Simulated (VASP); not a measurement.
A run of VASP 6.6.1 is set up as follows.

The input INCAR:

```
ALGO     = Normal         # electronic algorithm
EDIFF    = 1E-7           # SCF threshold, eV
EDIFFG   = -0.005         # ionic threshold
ENCUT    = 600            # plane-wave cutoff, eV
IBRION   = 2              # ionic algorithm
ISIF     = 3              # what is computed and relaxed
ISMEAR   = 1              # smearing method
KPAR     = 4            
LASPH    = True           # aspherical terms in the spheres
LCHARG   = False          # write CHGCAR
LREAL    = False          # projectors in reciprocal space
LWAVE    = False          # write WAVECAR
NELM     = 80             # most SCF steps
NSW      = 90             # ionic steps
PREC     = Accurate       # precision mode
SIGMA    = 0.1            # smearing width, eV
```

File KPOINTS:

```
k-points
0
Gamma
  6 12 6
```

POSCAR

```
AlAu                                    
1.0
    6.2898790074      0.0000000000      0.0126976105
    0.0000000000      3.3028114867      0.0000000000
   -0.3357699511      0.0000000000      6.3597557964
  Al              Au            
     4     4
Direct
     0.9197750836511771    0.7500000000000000    0.3184187825617547
     0.0802249163488228    0.2500000000000000    0.6815812174382455
     0.5458462870833408    0.7500000000000000    0.8201273451634167
     0.4541537129166589    0.2500000000000000    0.1798726548365834
     0.3089141962644756    0.7500000000000000    0.4746001280630811
     0.6910858037355243    0.2500000000000000    0.5253998719369188
     0.1868495894085840    0.7500000000000000    0.0052255347305105
     0.8131504105914159    0.2500000000000000    0.9947744652694893
```

Potentials or basis: VASP PAW LDA potentials, release 64 (Al, Au).

Run with:

```bash
$ cat potpaw_LDA.64/Al/POTCAR potpaw_LDA.64/Au/POTCAR > POTCAR
$ mpirun -np 4 vasp_std > vasp.out
```

Problem. Predict the relaxed volume.

Solution. 16.51 Å³/atom.

Problem. Predict the relaxed cell.

Solution. a = 6.288 Å, b = 3.303 Å, c = 6.369 Å, α = 90.00°, β = 92.91°, γ = 90.00°.

Problem. Estimate the space group after relaxing (to 0.05 Å).

Solution. P2_1/m (No. 11).

Problem. Predict the band gap on the k mesh.

Solution. None (metal or under the smearing width).

Forces on the atoms (eV/Å):
```
Al  -0.003  0.000  0.001
Al   0.003  0.000 -0.001
Al  -0.004  0.000 -0.001
Al   0.004  0.000  0.001
Au   0.000  0.000 -0.004
Au   0.000  0.000  0.004
Au   0.002  0.000  0.004
Au  -0.002  0.000 -0.004
```

Spin-orbit coupling is left out, which matters for the levels of Au.

Timing: the LDA cell relaxation behind this (8 atoms in its input) took 3.4 min of wall time on 4 MPI ranks of Intel Xeon Platinum 8488C (Sapphire Rapids). The host was shared, so the time is rough.
